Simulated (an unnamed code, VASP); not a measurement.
**HgTe (Coloradoite): VASP and the unnamed code over several settings**

```
CELL_PARAMETERS angstrom
0.00000 3.19293 3.19293
3.19293 0.00000 3.19293
3.19293 3.19293 0.00000
ATOMIC_POSITIONS crystal
Hg 0.00000 0.00000 0.00000
Te 0.75000 0.75000 0.75000
```

Single points on this cell with VASP 6.6.1 and the unnamed code. Each row is one pair of runs. Alike in all rows: spin: off; k mesh: 7 × 7 × 7; smearing: fermi-dirac, width 0.05 eV.

| level | VASP's potentials, cutoff | unnamed code's potentials, cutoff | gap on the k mesh at the Fermi level (eV), VASP | gap on the k mesh at the Fermi level (eV), the unnamed code | pressure (GPa), VASP | pressure (GPa), the unnamed code |
| --- | --- | --- | --- | --- | --- | --- |
| PBE+D4 | VASP PAW PBE potentials, release 64 (Hg, Te), 520 eV | unnamed-code PAW, 420 eV | none | none | 3.6 | 3.6 |
| revPBE | VASP PAW PBE potentials, release 64 (Hg, Te), 520 eV | unnamed-code PAW, 420 eV | none | none | 7.1 | 7.0 |
| BLYP+D3(BJ) | VASP PAW PBE potentials, release 64 (Hg, Te), 520 eV | unnamed-code PAW, 420 eV | none | none | 4.4 | 4.0 |
| r2SCAN | VASP PAW PBE potentials, release 64 (Hg, Te), 520 eV | unnamed-code PAW, 500 eV | none | none | 4.5 | 4.4 |
| LDA | VASP PAW LDA potentials, release 64 (Hg, Te), 520 eV | unnamed-code PAW, 420 eV | none | none | 1.5 | 1.2 |
| RPBE+D4 | VASP PAW PBE potentials, release 64 (Hg, Te), 520 eV | unnamed-code PAW, 420 eV | none | none | 3.4 | 3.4 |
| PBE exchange alone | VASP PAW PBE potentials, release 64 (Hg, Te), 520 eV | unnamed-code PAW, 420 eV | none | none | 14.2 | 14.1 |

Pressure (GPa): the two programs differ by at most 0.37.

A gap of «none» marks a metal or a gap that the smearing closes.

Caveats: pairwise dispersion overbinds metals, which lowers pressure and volume (some rows); the PAW data sets were made with another functional, which shifts forces and pressure a little (VASP); the PAW data sets come from PBE, with cores solved anew for the run's functional, which leaves a small shift of forces and pressure (unnamed code).

Wall times: PBE+D4 single point in the unnamed code, 1.6 s on 2 threads; BLYP+D3(BJ) single point in the unnamed code, 1.9 s on 2 threads; LDA single point in the unnamed code, 4.4 s on 2 threads. Between them, the runs used 1 to 2 threads of various Arm Neoverse and Intel Xeon processors. Each time covers all that its run computed. The hosts were shared with other jobs. The unnamed code was a development build.
